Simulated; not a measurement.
Input for the program (plane-wave DFT, PAW):

```yaml
crystal:
  lattice:
    - [5.4599365458, 0.0, 0.0]
    - [-2.7299682729, 4.7284437517, 0.0]
    - [0.0, 0.0, 5.2475427094]
  atoms:
    - { symbol: Rb, position: [0.3333333333, 0.6666666667, 0.2743408802] }
    - { symbol: Rb, position: [0.6666666667, 0.3333333333, 0.7256591198] }
    - { symbol: Pt, position: [0.0, 0.0, 0.0] }
    - { symbol: C, position: [0.0, 0.0, 0.3787135085] }
    - { symbol: C, position: [0.0, 0.0, 0.6212864915] }
basis:
  ecutwfc: 420
kpoints:
  mp_grid: { grid: [6, 6, 6] }
hamiltonian:
  xc: pbe
scf:
  occupations: { method: gaussian, width: 0.02 }
output:
  forces: true
  stress: true
  eigenvalues: true
  write_density: true
  write_potential: true
  elf: true
  volumetric_format: npy
relax:
  adjacent_minimum: "off"
  f_tol: 0.005
  max_steps: 80
  cell: { stress_tol: 0.05 }
```

Run as
```bash
dft run input.yaml --threads 1 --pin off --max-ram 2560MiB --backend cpu --events-out ev --progress --plain --runs-dir out
```

These are results of DFT PBE, scalar-relativistic, plane waves, PAW, not measurements.

From the run's log, abridged (iterations and final results):

```
SCF iter   1: F=—  HF=-19559.959471 eV  |F-HF|=—  |Δ(HF+E_count)|=         —  Δρ=1.56e-3  dr2=2.96e-3  ethr=1.77e-3  ⟨swp⟩=7.1  Hψ=4442  notcnv=0
SCF iter   2: F=—  HF=-19559.961986 eV  |F-HF|=—  |Δ(HF+E_count)|=   2.51e-3  Δρ=7.43e-4  dr2=3.72e-4  ethr=6.73e-6  ⟨swp⟩=2.8  Hψ=2133  notcnv=0  defer=34
SCF iter   3: F=—  HF=-19559.962518 eV  |F-HF|=—  |Δ(HF+E_count)|=   5.32e-4  Δρ=3.45e-4  dr2=1.14e-4  ethr=8.45e-7  ⟨swp⟩=2.0  Hψ=1476  notcnv=0  defer=34
SCF iter   4: F=—  HF=-19559.962737 eV  |F-HF|=—  |Δ(HF+E_count)|=   2.19e-4  Δρ=7.40e-5  dr2=8.42e-6  ethr=2.60e-7  ⟨swp⟩=2.0  Hψ=1530  notcnv=0  defer=34
SCF iter   5: F=—  HF=-19559.962727 eV  |F-HF|=—  |Δ(HF+E_count)|=   1.06e-5  Δρ=2.33e-5  dr2=8.67e-7  ethr=1.91e-8  ⟨swp⟩=2.0  Hψ=1304  notcnv=0  defer=34
SCF iter   6: F=—  HF=-19559.962729 eV  |F-HF|=—  |Δ(HF+E_count)|=   2.31e-6  Δρ=7.54e-6  dr2=1.05e-7  ethr=1.97e-9  ⟨swp⟩=2.0  Hψ=1428  notcnv=0  defer=34
SCF iter   7: F=-19559.962729 eV  HF=-19559.962729 eV  |F-HF|=3.51e-8  |Δ(HF+E_count)|=   2.39e-7  Δρ=2.39e-6  dr2=1.15e-8  ethr=2.27e-10  ⟨swp⟩=13.8  Hψ=7213  notcnv=0
SCF 1 converged in 7 iterations: F = -19559.962729 eV  dr2 = 1.15e-8
relax step   1: F+E_penalty+E_count = -19559.96272917 eV  Δ(F+E_penalty+E_count) = +0.000e0 eV  max|allowed force component| = 2.026e-1 eV/Å  Δτ_max = 0.0000 Å  P = -0.057 GPa  Ω = 135.476 Å³  (7 SCF iters, dr2 threshold 1.00e-7 eV, accepted)
Crystal: 5 atoms, lattice volume = 135.662 Å³
Initial density: handed on by an earlier stage of this run
Initial wavefunctions: those handed on with the density
SCF iter   1: F=—  HF=-19559.963561 eV  |F-HF|=—  |Δ(HF+E_count)|=         —  Δρ=2.61e-4  dr2=7.85e-5  ethr=3.04e-7  ⟨swp⟩=3.0  Hψ=5392  notcnv=0
SCF iter   2: F=—  HF=-19559.963518 eV  |F-HF|=—  |Δ(HF+E_count)|=   4.30e-5  Δρ=1.17e-4  dr2=1.40e-5  ethr=1.78e-7  ⟨swp⟩=2.0  Hψ=1405  notcnv=0
SCF iter   3: F=—  HF=-19559.963515 eV  |F-HF|=—  |Δ(HF+E_count)|=   3.50e-6  Δρ=3.37e-5  dr2=2.36e-6  ethr=3.18e-8  ⟨swp⟩=2.0  Hψ=1451  notcnv=0
SCF iter   4: F=-19559.963514 eV  HF=-19559.963514 eV  |F-HF|=4.44e-8  |Δ(HF+E_count)|=   3.14e-7  Δρ=1.35e-5  dr2=3.40e-7  ethr=1.14e-9  ⟨swp⟩=11.8  Hψ=7491  notcnv=0
SCF 2 converged in 4 iterations: F = -19559.963514 eV  dr2 = 3.40e-7
relax step   2: F+E_penalty+E_count = -19559.96351445 eV  Δ(F+E_penalty+E_count) = -7.853e-4 eV  max|allowed force component| = 7.910e-2 eV/Å  Δτ_max = 0.0016 Å  P = +0.008 GPa  Ω = 135.662 Å³  energy of the carried Pulay correction = -1.004e-4 eV  (4 SCF iters, dr2 threshold 5.00e-7 eV, accepted)
Crystal: 5 atoms, lattice volume = 135.828 Å³
SCF iter   1: F=—  HF=-19559.963571 eV  |F-HF|=—  |Δ(HF+E_count)|=         —  Δρ=2.05e-4  dr2=7.22e-5  ethr=1.84e-7  ⟨swp⟩=3.1  Hψ=5303  notcnv=0
SCF iter   2: F=—  HF=-19559.963529 eV  |F-HF|=—  |Δ(HF+E_count)|=   4.25e-5  Δρ=8.45e-5  dr2=1.31e-5  ethr=1.64e-7  ⟨swp⟩=2.0  Hψ=1409  notcnv=0
SCF iter   3: F=—  HF=-19559.963525 eV  |F-HF|=—  |Δ(HF+E_count)|=   3.66e-6  Δρ=3.68e-5  dr2=2.88e-6  ethr=2.98e-8  ⟨swp⟩=2.0  Hψ=1462  notcnv=0
SCF iter   4: F=—  HF=-19559.963525 eV  |F-HF|=—  |Δ(HF+E_count)|=   4.47e-7  Δρ=1.30e-5  dr2=5.64e-7  ethr=6.53e-9  ⟨swp⟩=2.0  Hψ=1224  notcnv=0
SCF iter   5: F=-19559.963525 eV  HF=-19559.963525 eV  |F-HF|=4.46e-8  |Δ(HF+E_count)|=   9.12e-9  Δρ=4.66e-6  dr2=6.05e-8  ethr=8.89e-10  ⟨swp⟩=10.1  Hψ=6892  notcnv=0
SCF 3 converged in 5 iterations: F = -19559.963525 eV  dr2 = 6.05e-8
relax step   3: F+E_penalty+E_count = -19559.96352494 eV  Δ(F+E_penalty+E_count) = -1.049e-5 eV  max|allowed force component| = 8.047e-3 eV/Å  Δτ_max = 0.0023 Å  P = -0.009 GPa  Ω = 135.828 Å³  energy of the carried Pulay correction = -1.898e-4 eV  (5 SCF iters, dr2 threshold 3.91e-7 eV, accepted)
Crystal: 5 atoms, lattice volume = 135.809 Å³
SCF iter   1: F=—  HF=-19559.963559 eV  |F-HF|=—  |Δ(HF+E_count)|=         —  Δρ=3.30e-5  dr2=1.76e-6  ethr=3.69e-9  ⟨swp⟩=2.8  Hψ=4590  notcnv=0
SCF iter   2: F=—  HF=-19559.963536 eV  |F-HF|=—  |Δ(HF+E_count)|=   2.26e-5  Δρ=1.34e-5  dr2=2.63e-7  ethr=3.69e-9  ⟨swp⟩=2.0  Hψ=1421  notcnv=0
SCF iter   3: F=—  HF=-19559.963536 eV  |F-HF|=—  |Δ(HF+E_count)|=   4.54e-8  Δρ=5.74e-6  dr2=5.01e-8  ethr=5.97e-10  ⟨swp⟩=2.1  Hψ=1438  notcnv=0
SCF iter   4: F=—  HF=-19559.963536 eV  |F-HF|=—  |Δ(HF+E_count)|=   4.59e-9  Δρ=1.81e-6  dr2=4.72e-9  ethr=1.14e-10  ⟨swp⟩=2.6  Hψ=1475  notcnv=0
SCF iter   5: F=-19559.963536 eV  HF=-19559.963536 eV  |F-HF|=4.33e-10  |Δ(HF+E_count)|=   2.05e-9  Δρ=4.20e-7  dr2=2.69e-10  ethr=9.20e-12  ⟨swp⟩=8.0  Hψ=5364  notcnv=0
SCF 4 converged in 5 iterations: F = -19559.963536 eV  dr2 = 2.69e-10
relax step   4: F+E_penalty+E_count = -19559.96353645 eV  Δ(F+E_penalty+E_count) = -1.151e-5 eV  max|allowed force component| = 8.503e-4 eV/Å  Δτ_max = 0.0005 Å  P = +0.003 GPa  Ω = 135.809 Å³  energy of the carried Pulay correction = -1.794e-4 eV  (5 SCF iters, dr2 threshold 4.05e-9 eV, accepted)
Initial wavefunctions: pseudopotential atomic-orbital guess (no wavefunctions were taken with the density)
SCF iter   1: F=—  HF=-19559.963708 eV  |F-HF|=—  |Δ(HF+E_count)|=         —  Δρ=1.89e-5  dr2=2.56e-8  ethr=1.66e-7  ⟨swp⟩=4.1  Hψ=7234  notcnv=0
SCF iter   2: F=—  HF=-19559.963707 eV  |F-HF|=—  |Δ(HF+E_count)|=   6.39e-7  Δρ=9.61e-6  dr2=6.68e-9  ethr=5.83e-11  ⟨swp⟩=3.7  Hψ=2320  notcnv=0
SCF iter   3: F=—  HF=-19559.963713 eV  |F-HF|=—  |Δ(HF+E_count)|=   5.89e-6  Δρ=2.92e-6  dr2=1.49e-9  ethr=1.52e-11  ⟨swp⟩=2.0  Hψ=1462  notcnv=0
SCF iter   4: F=—  HF=-19559.963713 eV  |F-HF|=—  |Δ(HF+E_count)|=   5.32e-7  Δρ=4.07e-7  dr2=1.62e-10  ethr=3.39e-12  ⟨swp⟩=2.0  Hψ=1462  notcnv=0
SCF iter   5: F=-19559.963713 eV  HF=-19559.963713 eV  |F-HF|=2.47e-10  |Δ(HF+E_count)|=   2.48e-9  Δρ=1.06e-7  dr2=9.38e-12  ethr=1.00e-12  ⟨swp⟩=7.6  Hψ=4765  notcnv=0
SCF 5 converged in 5 iterations: F = -19559.963713 eV  dr2 = 9.38e-12
SCF converged after 5 iterations
Free energy (F): -19559.963713 eV
Harris-Foulkes:  -19559.963713 eV  (|F-HF|=2.47e-10)
Internal energy: -19559.963713 eV  (E = F + TS)
E sigma→0 (E₀):  -19559.963713 eV
Fermi energy:    6.447466 eV
--- Per-component energies (eV) ---
  E_band       = -564.852371
  E_kinetic    = 1199.341461
  E_local      = -4687.267514  (includes V_loc(G=0)·N_el)
  E_nonlocal   = 601.020056
  E_hartree    = 1696.656122
  E_xc         = -618.687334
  E_vxc        = -694.836424  (∫ρ·V_xc dr)
  E_paw        = -14888.290440  (= ΣΔE_a)
  E_vpaw       = -376.422477  (= ΣTr[D̂ρ^β])
  E_aug_tail   = 0.000227  (compensation charges beyond the density's cutoff)
  E_ewald      = -2862.736291
  E_smearing   =  0.000000  (= −TS)
--- Forces (eV/Å), atoms counted from 1 ---
  atom   1  Rb     0.00000000     0.00000000    -0.00003279
  atom   2  Rb     0.00000000     0.00000000     0.00003279
  atom   3  Pt     0.00000000     0.00000000     0.00000000
  atom   4  C      0.00000000     0.00000000    -0.00089817
  atom   5  C      0.00000000     0.00000000     0.00089817
--- Stress (GPa, compression-positive) ---
        0.003741       0.000000       0.000000
        0.000000       0.003741       0.000000
        0.000000       0.000000       0.004845
  P = ⅓ Tr σ = 0.0041 GPa (0.041 kbar)
--- Band table (eV; the first three rows and the last of 34) ---
  k-point 0: bands = ["-91.1878", "-45.8407", "-45.2352", "-45.2352", "-21.3521", "-21.2851", "-7.6535", "-5.6619", "-5.5386", "-5.5386", "-5.3458", "-5.3108", "-5.3108", "-0.3884", "0.6210", "3.1022", "3.1022", "3.4451", "3.4451", "3.6700", "4.5023", "4.5023", "9.0703", "9.2936", "10.4701", "10.4701", "10.9197"]
  k-point 1: bands = ["-91.1878", "-45.8407", "-45.2352", "-45.2352", "-21.3484", "-21.2885", "-7.6059", "-5.6495", "-5.5244", "-5.5244", "-5.3760", "-5.3241", "-5.3241", "-1.2062", "1.5910", "2.5559", "2.5559", "3.7304", "4.2102", "4.2102", "4.5022", "4.5022", "9.0200", "9.5144", "9.5144", "9.6605", "11.4392"]
  k-point 2: bands = ["-91.1878", "-45.8407", "-45.2352", "-45.2352", "-21.3391", "-21.2970", "-7.5045", "-5.6089", "-5.4877", "-5.4877", "-5.4509", "-5.3589", "-5.3589", "-2.0291", "2.1299", "2.1299", "2.7680", "3.8464", "4.4913", "4.4913", "5.2438", "5.2438", "8.3836", "8.3836", "9.0825", "10.3814", "11.2925"]
  k-point 33: bands = ["-91.1878", "-45.8407", "-45.2352", "-45.2352", "-21.3164", "-21.3164", "-7.5247", "-5.7122", "-5.7122", "-5.4368", "-5.3527", "-5.2861", "-5.2861", "-2.2219", "1.9996", "1.9996", "3.4466", "4.2736", "4.4938", "4.4938", "5.8630", "5.8630", "7.4468", "7.4468", "10.2173", "10.2173", "10.9696"]
--- Relaxed structure (4 steps of the walk, 4 accepted, 1 SCFs on fresh bases) ---
  F+E_penalty+E_count = -19559.96371337 eV   max|allowed force component| = 8.982e-4 eV/Å   (the final SCF, on the basis selected at the relaxed cell)
  cell:  # Å, volume = 135.8091 Å³
    - [5.47233160, 0.0, 0.0]
    - [-2.73616580, 4.73917819, 0.0]
    - [0.0, 0.0, 5.23664699]
  atoms:
    - { symbol: Rb, position: [0.33333333, 0.66666666, 0.27489470] }
    - { symbol: Rb, position: [0.66666666, 0.33333333, 0.72510529] }
    - { symbol: Pt, position: [0.0, 0.0, 0.0] }
    - { symbol: C, position: [0.0, 0.0, 0.37826012] }
    - { symbol: C, position: [0.0, 0.0, 0.62173987] }
```

The relaxation met its thresholds.

Time: 32 s on 1 thread of Arm Neoverse V2 (shared host), peak memory 0.44 GiB.

Spin–orbit coupling is left out, which can shift energies with elements as heavy as these.